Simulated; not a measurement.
Crystal: CuO (Tenorite).

```
Cu O
1.0
     2.34465   -1.71340    0.00000
     2.34465    1.71340    0.00000
    -0.86055    0.00000    5.05944
Cu O
2 2
Direct
  0.49680 0.00320 0.50000
  0.00320 0.49680 0.00000
  0.40560 0.57140 0.75370
  0.57140 0.40560 0.25370
```

Base run:

- Program: an electronic-structure code
- Functional: PBEsol
- Potentials or basis: all-electron LAPW, scalar-relativistic
- Cutoff: 426 eV
- Density cutoff: 1705 eV
- Basis error allowed: 0.002 eV/atom
- k mesh: 10 × 10 × 5
- Occupations: fermi-dirac, width 0.05 eV
- Spin: no spin polarisation
- Hubbard terms: Cu d U = 8 eV

Its results: pressure 1.8 GPa; largest force 0.834 eV/Å.

Q: The run is repeated on the same cell with these changes: hubbard terms from Cu d U = 8 eV to none. What comes out?

A: Pressure -2.7 GPa; largest force 0.757 eV/Å.

Caveats: the run has no spin polarisation; U is the effective U less J, on atomic orbitals that reach past the spheres (some runs); U without spin polarisation on a metal has little footing (some runs).

Not every run made on this cell is shown here.

Run times: of two timed runs behind this (inputs of 4 atoms), the shorter took 64 s of wall time and the longer 75 s, on 2 threads of AMD EPYC 7R13 (Zen 3) or Intel Xeon Platinum 8375C (Ice Lake). Among them: PBEsol band structure, 64 s. The hosts were shared, and the program was a development build.
